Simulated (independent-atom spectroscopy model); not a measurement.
# La₂TeO₂: calculated X-ray and electron spectroscopy data

Density 6.566 g/cm³ (from a cell in the Crystallography Open Database); formula mass 437 g/mol; mass fractions La 63.5 %, Te 29.2 %, O 7.3 %.

**Photon attenuation.** Mixture-rule values, computed from tabulated elemental coefficients (Elam et al. 2002): photoabsorption, coherent and incoherent scattering.

| hν (keV) | μ/ρ (cm²/g) | half-value layer (mm) | photo (%) | coherent (%) | incoherent (%) |
| --- | --- | --- | --- | --- | --- |
| 1.91 | 2393 | 0.000441 | 99.7 | 0.3 | 0.0 |
| 6.5 | 514.5 | 0.00205 | 99.2 | 0.8 | 0.0 |
| 6.91 | 440.5 | 0.00240 | 99.1 | 0.8 | 0.0 |
| 40 | 22.42 | 0.0471 | 97.4 | 2.1 | 0.5 |
| 59.54 | 7.919 | 0.133 | 95.4 | 3.2 | 1.4 |
| 122.1 | 1.200 | 0.879 | 84.9 | 6.2 | 9.0 |
| 140.5 | 0.8465 | 1.25 | 80.8 | 6.8 | 12.4 |
| 150 | 0.7228 | 1.46 | 78.6 | 7.1 | 14.3 |
| 300 | 0.1813 | 5.82 | 44.7 | 7.8 | 47.5 |
| 511 | 0.09611 | 11.0 | 20.9 | 5.3 | 73.8 |

**X-ray optical constants.** With n = 1 − δ + iβ, δ and β are computed by summing Henke factors over the formula unit; they are rough near edges. The attenuation length counts photoabsorption alone, and no critical angle is given where β exceeds 0.3 δ.

| hν (eV) | δ | β | attenuation length (μm) | critical angle (°) |
| --- | --- | --- | --- | --- |
| 91.84 | 1.894e-02 | 3.043e-02 | 0.0353 | – |
| 152 | 3.235e-02 | 8.287e-03 | 0.0783 | 14.6 |
| 183.3 | 1.710e-02 | 2.008e-03 | 0.268 | 10.6 |
| 676.8 | 1.123e-03 | 7.289e-04 | 0.200 | – |
| 1110 | 6.290e-04 | 4.096e-04 | 0.217 | – |
| 1253.6 | 5.427e-04 | 3.041e-04 | 0.259 | – |
| 1486.7 | 4.274e-04 | 1.871e-04 | 0.355 | – |
| 1740 | 3.294e-04 | 1.125e-04 | 0.504 | – |
| 3670 | 7.571e-05 | 8.940e-06 | 3.01 | 0.705 |

The total electron density is 1.65 per Å³.

**Electron-excited X-ray lines.** Line intensities are computed for a thin foil, without absorption or detector efficiency. Only a fixed set of main lines is modelled (Kα, Kβ; from Sc Lℓ, Lη, Lα, Lβ1-4,6,15, Lγ1-3; from Gd Mα and Mβ, which are rough), and Siegbahn partners within 80 eV are merged at their weighted mean. Lines under 0.5 % are left out.

Conditions: 80 keV beam, spectrum up to 10 keV.

| energy (keV) | assignment | relative intensity |
| --- | --- | --- |
| 0.525 | O Kα1,2 | 64.3 |
| 3.335 | Te Lℓ | 1.9 |
| 3.606 | Te Lη | 0.65 |
| 3.768 | Te Lα1,2 | 50.7 |
| 4.029 | Te Lβ1 | 22.7 |
| 4.101 | Te Lβ3,4 | 9.3 |
| 4.121 | La Lℓ | 3.9 |
| 4.302 | Te Lβ2,15 | 6.8 |
| 4.529 | La Lη | 1.2 |
| 4.572 | Te Lγ1 | 3.1 |
| 4.649 | La Lα1,2 | 100.0 |
| 4.829 | Te Lγ2,3 | 1.9 |
| 5.042 | La Lβ1 | 43.9 |
| 5.062 | La Lβ4 | 6.7 |
| 5.143 | La Lβ3 | 10.3 |
| 5.212 | La Lβ6 | 0.89 |
| 5.384 | La Lβ2,15 | 16.3 |
| 5.792 | La Lγ1 | 7.3 |
| 6.069 | La Lγ2,3 | 4.0 |
